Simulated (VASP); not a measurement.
# HgSe (F-43m) in VASP: settings compared, part 2 of 3

VASP 6.6.1. The steps go on from the part before.

### 3 Band structure, r2SCAN, spin-orbit coupling, no magnetisation

INCAR reads:

```
SYSTEM = HgSe
PREC     = Accurate       ! precision mode
ENCUT    = 520            ! plane-wave cutoff, eV
EDIFF    = 1E-6           ! SCF threshold, eV
ISMEAR   = -1             ! smearing method
SIGMA    = 0.05           ! smearing width, eV
LREAL    = .False.        ! projectors in reciprocal space
LASPH    = .True.         ! aspherical terms in the spheres
NELM     = 100            ! most SCF steps
ALGO     = Normal         ! electronic algorithm
ISIF     = 2              ! what is computed and relaxed
LWAVE    = .False.        ! write WAVECAR
LCHARG   = .False.        ! write CHGCAR
MAGMOM   = 0 0 0 0 0 0    ! initial moments
LORBIT   = 11             ! projections on sites
LSORBIT  = .True.         ! spin-orbit coupling
GGA_COMPAT= .False.      
METAGGA  = R2SCAN         ! meta-GGA
LMIXTAU  = .True.
```

KPOINTS reads:

```
regular mesh
0
Gamma
  6 6 6
  0 0 0
```

POSCAR reads:

```
HgSe
1.0
    0.0000000000      3.0390000000      3.0390000000
    3.0390000000      0.0000000000      3.0390000000
    3.0390000000      3.0390000000      0.0000000000
Hg Se
1 1
Direct
    0.0000000000      0.0000000000      0.0000000000
    0.7500000000      0.7500000000      0.7500000000
```

KPOINTS_OPT reads:

```
path GXWKGLUWLK,UX
20
line-mode
reciprocal
 0.0000000000  0.0000000000  0.0000000000  G
 0.5000000000  0.0000000000  0.5000000000  X

 0.5000000000  0.0000000000  0.5000000000  X
 0.5000000000  0.2500000000  0.7500000000  W

 0.5000000000  0.2500000000  0.7500000000  W
 0.3750000000  0.3750000000  0.7500000000  K

 0.3750000000  0.3750000000  0.7500000000  K
 0.0000000000  0.0000000000  0.0000000000  G

 0.0000000000  0.0000000000  0.0000000000  G
 0.5000000000  0.5000000000  0.5000000000  L

 0.5000000000  0.5000000000  0.5000000000  L
 0.6250000000  0.2500000000  0.6250000000  U

 0.6250000000  0.2500000000  0.6250000000  U
 0.5000000000  0.2500000000  0.7500000000  W

 0.5000000000  0.2500000000  0.7500000000  W
 0.5000000000  0.5000000000  0.5000000000  L

 0.5000000000  0.5000000000  0.5000000000  L
 0.3750000000  0.3750000000  0.7500000000  K

 0.6250000000  0.2500000000  0.6250000000  U
 0.5000000000  0.0000000000  0.5000000000  X
```

Potentials or basis: VASP PAW PBE potentials, release 64 (Hg, Se).

Launch:

```sh
$ cat potpaw_PBE.64/Hg/POTCAR potpaw_PBE.64/Se/POTCAR > POTCAR
$ mpirun -np 1 vasp_ncl > vasp.out
```

OUTCAR:

```text
SYSTEM = HgSe
   PREC = Accurate
   ENCUT = 520
   EDIFF = 1E-6
   ISMEAR = -1
   LREAL = .False.
   LASPH = .True.
   NELM = 100
   ISIF = 2
   LORBIT = 11
   LSORBIT = .True.
   METAGGA = R2SCAN

 ion  position               nearest neighbor table
   1  0.000  0.000  0.000-   2 2.63   2 2.63   2 2.63   2 2.63
   2  0.750  0.750  0.750-   1 2.63   1 2.63   1 2.63   1 2.63

  LATTYP: Found a face centered cubic cell.
 ALAT       =     6.0780000000

  Lattice vectors:

 A1 = (   0.0000000000,   3.0390000000,   3.0390000000)
 A2 = (   3.0390000000,   0.0000000000,   3.0390000000)
 A3 = (   3.0390000000,   3.0390000000,   0.0000000000)

Analysis of symmetry for initial positions (statically):
=====================================================================
 Subroutine PRICEL returns:
 Original cell was already a primitive cell.

 Routine SETGRP: Setting up the symmetry group for a
 face centered cubic supercell.

 Subroutine GETGRP returns: Found 24 space group operations
 (whereof 24 operations were pure point group operations)
 out of a pool of 48 trial point group operations.

The static configuration has the point symmetry T_d .

Analysis of symmetry for dynamics (positions and initial velocities):
=====================================================================
 Subroutine PRICEL returns:
 Original cell was already a primitive cell.

[... 865 lines left out ...]
     0.0000000     0.0000000     0.0000000     0.0000000     0.0000000     0.0000000     0.0000000
     0.0000000     0.0000000     0.0000000     0.0000000     0.0000000     0.0000000     0.0000000

 Ion:    2  E_soc:     -0.0435787
 l=   1
     0.0000000    -0.0072370    -0.0072370
    -0.0072370     0.0000000    -0.0072370
    -0.0072370    -0.0072370     0.0000000
 l=   2
     0.0000000    -0.0000120     0.0000000    -0.0000120    -0.0000141
    -0.0000120     0.0000000    -0.0000106    -0.0000120    -0.0000035
     0.0000000    -0.0000106     0.0000000    -0.0000106     0.0000000
    -0.0000120    -0.0000120    -0.0000106     0.0000000    -0.0000035
    -0.0000141    -0.0000035     0.0000000    -0.0000035     0.0000000
 l=   3
     0.0000000     0.0000000     0.0000000     0.0000000     0.0000000     0.0000000     0.0000000
     0.0000000     0.0000000     0.0000000     0.0000000     0.0000000     0.0000000     0.0000000
     0.0000000     0.0000000     0.0000000     0.0000000     0.0000000     0.0000000     0.0000000
     0.0000000     0.0000000     0.0000000     0.0000000     0.0000000     0.0000000     0.0000000
     0.0000000     0.0000000     0.0000000     0.0000000     0.0000000     0.0000000     0.0000000
     0.0000000     0.0000000     0.0000000     0.0000000     0.0000000     0.0000000     0.0000000
     0.0000000     0.0000000     0.0000000     0.0000000     0.0000000     0.0000000     0.0000000

 total charge

# of ion       s       p       d       tot
------------------------------------------
    1        0.693   0.424   9.394  10.511
    2        1.458   2.359   0.037   3.855
--------------------------------------------------
tot          2.151   2.783   9.431  14.366

 magnetization (x)

# of ion       s       p       d       tot
------------------------------------------
    1       -0.000   0.000  -0.000   0.000
    2        0.000   0.000   0.000   0.000
--------------------------------------------------
tot         -0.000   0.000  -0.000   0.000

 magnetization (y)

# of ion       s       p       d       tot
------------------------------------------
    1        0.000   0.000   0.000   0.000
    2        0.000   0.000  -0.000  -0.000
--------------------------------------------------
tot          0.000   0.000   0.000   0.000

 magnetization (z)

# of ion       s       p       d       tot
------------------------------------------
    1       -0.000  -0.000  -0.000  -0.000
    2        0.000   0.000  -0.000   0.000
--------------------------------------------------
tot         -0.000  -0.000  -0.000  -0.000
```

OSZICAR:

```text
N       E                     dE             d eps       ncg     rms          rms(c)
DAV:   1     0.645992373484E+02    0.64599E+02   -0.85841E+03  1144   0.127E+03
DAV:   2    -0.628059999543E+02   -0.12741E+03   -0.12210E+03  1210   0.307E+02
DAV:   3    -0.697654114103E+02   -0.69594E+01   -0.68860E+01  1382   0.711E+01
DAV:   4    -0.698251052384E+02   -0.59694E-01   -0.59596E-01  1226   0.632E+00
DAV:   5    -0.698254303756E+02   -0.32514E-03   -0.32511E-03  1276   0.467E-01    0.947E+00
DAV:   6    -0.642574832434E+02    0.55679E+01   -0.35202E+00  1164   0.301E+01    0.108E+01
DAV:   7    -0.643693763213E+02   -0.11189E+00   -0.38121E-01  1156   0.720E+00    0.651E+00
DAV:   8    -0.643049254318E+02    0.64451E-01   -0.18745E-01  1152   0.432E+00    0.148E+00
DAV:   9    -0.644078038284E+02   -0.10288E+00   -0.63831E-02  1148   0.261E+00    0.477E-01
DAV:  10    -0.644032831624E+02    0.45207E-02   -0.52378E-03  1164   0.828E-01    0.211E-01
[... 70 further cycles ...]
DAV:   5    -0.193831424914E+04   -0.44425E-02     1476
DAV:   6    -0.193831429250E+04   -0.43360E-04     1462
DAV:   7    -0.193831429304E+04   -0.54109E-06     1220
       N       E                     dE             ncg
DAV:   1     0.119900693910E+05   -0.10971E+04      104
DAV:   2     0.117314120675E+05   -0.25866E+03      116
DAV:   3     0.117195349580E+05   -0.11877E+02      136
DAV:   4     0.117194596987E+05   -0.75259E-01      120
DAV:   5     0.117194592838E+05   -0.41489E-03      144
DAV:   6     0.117194592797E+05   -0.40921E-05      118
DAV:   7     0.117194592797E+05   -0.55861E-07      128
```

Run time: 9.5 min. Hardware: 1 thread of Intel Xeon 6975P-C (Granite Rapids), shared host; peak memory 0.38 GiB.

Results:

```yaml
Free_energy: -64.4087 eV
Pressure: 2.9 GPa
Valence_electrons_inside_the_program's_atomic_spheres: Hg 10.51; Se 3.85
```

Caveat: the PAW data sets were made with another functional, which shifts forces and pressure a little.

[end of part 2 of 3]
